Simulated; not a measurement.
**CaZn2Sb2: under pressure**

An exercise on one series of results from a longer session: the logs are not shown, and one member is left open.

Program: an electronic-structure code. Level of theory: DFT r2SCAN, scalar-relativistic, plane waves, PAW. These are calculated values, not measurements.

1 further run of the same task is left out (set aside as unsound or not needed).

## Starting point

It takes space group P-3m1 (No. 164, trigonal). The conventional cell has a = 4.441 Å, b = 4.441 Å, c = 7.463 Å, α = 90.00°, β = 90.00°, γ = 120.00°. Around Ca (site symmetry -3m) lie 6 Sb at 3.21 Å. Zn (site symmetry 3m) is surrounded by 4 Sb at 2.69 to 2.79 Å. Sb (site symmetry 3m) has 4 Zn at 2.69 to 2.79 Å and 3 Ca at 3.21 Å in its first shell of neighbours.

Structure file:

```
Ca Zn Sb
1.0
     4.44072    0.00000    0.00000
    -2.22036    3.84578    0.00000
     0.00000    0.00000    7.46295
Ca Zn Sb
1 2 2
Direct
  0.00000 0.00000 0.00000
  0.33333 0.66667 0.63218
  0.66667 0.33333 0.36782
  0.33333 0.66667 0.25890
  0.66667 0.33333 0.74110
```

It is the result of an earlier relaxation at this level (volume 25.49 Å³/atom; gap on the mesh: 0.13 eV).

Set-up of the first run:

Contents of input.yaml:

```yaml
crystal:
  lattice:
    - [4.4407199184, 0.0, 0.0]
    - [-2.2203599592, 3.8457762604, 0.0]
    - [0.0, 0.0, 7.4629471762]
  atoms:
    - { symbol: Ca, position: [0.0, 0.0, 0.0] }
    - { symbol: Zn, position: [0.3333333333, 0.6666666667, 0.6321758172] }
    - { symbol: Zn, position: [0.6666666667, 0.3333333333, 0.3678241828] }
    - { symbol: Sb, position: [0.3333333333, 0.6666666667, 0.2589013545] }
    - { symbol: Sb, position: [0.6666666667, 0.3333333333, 0.7410986455] }
basis:
  ecutwfc: 500
kpoints:
  mp_grid: { grid: [12, 12, 6] }
  band_path: { path: [VBM, CBM], npoints: 2 }
hamiltonian:
  xc: r2scan
scf:
  occupations: { method: gaussian, width: 0.01 }
output:
  forces: true
  stress: true
  eigenvalues: true
checkpoint:
  read: start.run
  write: ck
  compress: false
  write_wavefunctions: false
  write_every: 100000
```

Command:

```sh
> dft run input.yaml --threads 1 --pin off --max-ram 2560MiB --backend cpu --events-out ev --progress --plain --runs-dir out
```

Among the steps run: Band edges over the zone; Target pressure -3 GPa; Relaxing at 3 GPa; Band edges over the zone at 3 GPa; Target pressure 8 GPa; Band edges over the zone at 8 GPa.

One of the session's tables, all rows but one given; the rest of the session is left out.

Lengths are those of the vectors of the cell that was run:

| P (GPa) | V (Å³/atom) | a (Å) | b (Å) | c (Å) | ΔH (eV/atom) |
| --- | --- | --- | --- | --- | --- |
| -3 | 27.34 | 4.533 | 4.533 | 7.680 | -0.493 |
| 0 | 25.49 | 4.441 | 4.441 | 7.463 | 0.000 |
| 3 | ? | ? | ? | ? | ? |
| 8 | 22.54 | 4.284 | 4.284 | 7.092 | 1.192 |

Q: Estimate the row for P (GPa) = 3 from the others.

Worked estimate for «V (Å³/atom)». A straight line through the neighbours (0, 25.49) and (8, 22.54) gives 25.49 + (22.54 − 25.49) × (3 − 0) / (8 − 0) = 24.38; a parabola fitted to 3 rows on both sides gives 24.05.

**Answer.** V (Å³/atom): 24.17; a (Å): 4.372; b (Å): 4.372; c (Å): 7.299; ΔH (eV/atom): 0.464. In «V (Å³/atom)» the line misses by +0.21 and the parabola by -0.12.

ΔH is E + PV over the energy at zero pressure; a, b and c are the vectors of the computed cell.

Caveats from the session: Other structures may take over in this range; these runs cannot find them.

Run times: 5 of the runs behind this (inputs of 5 atoms) needed 1.8 to 7.2 min of wall time each (median 5.3 min), on one thread of Arm Neoverse V1. The hosts were shared, so the times are rough. The program was a development build.
